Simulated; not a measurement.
**Ga2S3: computed properties**

The calculation used DFT LDA, scalar-relativistic, plane waves, PAW.

Settings: cutoff 420 eV, Γ-centred mesh 6×6×6 on the computed 10-atom cell, Gaussian smearing of 0.02 eV; no spin polarisation.

The structure is relaxed at this level of theory with its symmetry kept.

Symmetry: Cc, No. 9, monoclinic system. The conventional cell has a = 10.929 Å, b = 6.293 Å, c = 6.935 Å, α = 90.00°, β = 121.04°, γ = 90.00°. Ga (site symmetry 1) is surrounded by 4 S at 2.19 to 2.31 Å. Ga (site symmetry 1) is surrounded by 4 S at 2.19 to 2.31 Å. Around S (site symmetry 1) lie 2 Ga at 2.19 Å. S (site symmetry 1) has 3 Ga at 2.29 to 2.31 Å as nearest neighbours. Around S (site symmetry 1) lie 3 Ga at 2.29 to 2.31 Å.

```json
{
 "Volume per atom": "137.9 bohr³",
 "Formation energy from the elements' standard states (uncorrected)": "-0.695 eV/atom",
 "Kohn–Sham band gap": "1.76 eV, direct at Γ",
 "Löwdin character of the top 1 eV of the valence band": "S 3p 93 %",
 "Löwdin character of the lowest 1 eV of the conduction band": "Ga 4s 32 %, S 3p 30 %, Ga 4p 20 %, S 3s 10 %, unprojected 9 %",
 "Electron masses at the edge by Cartesian direction of the standard setting (m_e; degenerate bands sorted by energy; no spin-orbit coupling)": "x: 0.24; y: 0.25; z: 0.18",
 "Hole masses at the edge by Cartesian direction of the standard setting (m_e; degenerate bands sorted by energy; no spin-orbit coupling)": "x: 0.76; y: 20; z: 0.28",
 "Bulk modulus": "40 GPa",
 "Its pressure derivative": "6.8",
 "Bader charges (e)": "Ga (2 in the cell) 1.13, Ga (2 in the cell) 1.14, S (2 in the cell) -0.74, S (2 in the cell) -0.77, S (2 in the cell) -0.76"
}
```

Run times: 10 of the runs behind this (inputs of 4 to 32 atoms) needed 8.5 s to 3.3 min of wall time each (median 69 s), on 1 to 8 threads of AMD EPYC 9R45 (Zen 5) or Arm Neoverse V2 (where recorded). Among them: LDA fixed-volume relaxation (4 runs), 62 to 94 s each on 2 threads; LDA single point, 2 min on 2 threads; LDA cell relaxation, 3.3 min on 2 threads. Each time covers all that its run computed. Some hosts were shared, so the times are rough. The program was a development build.
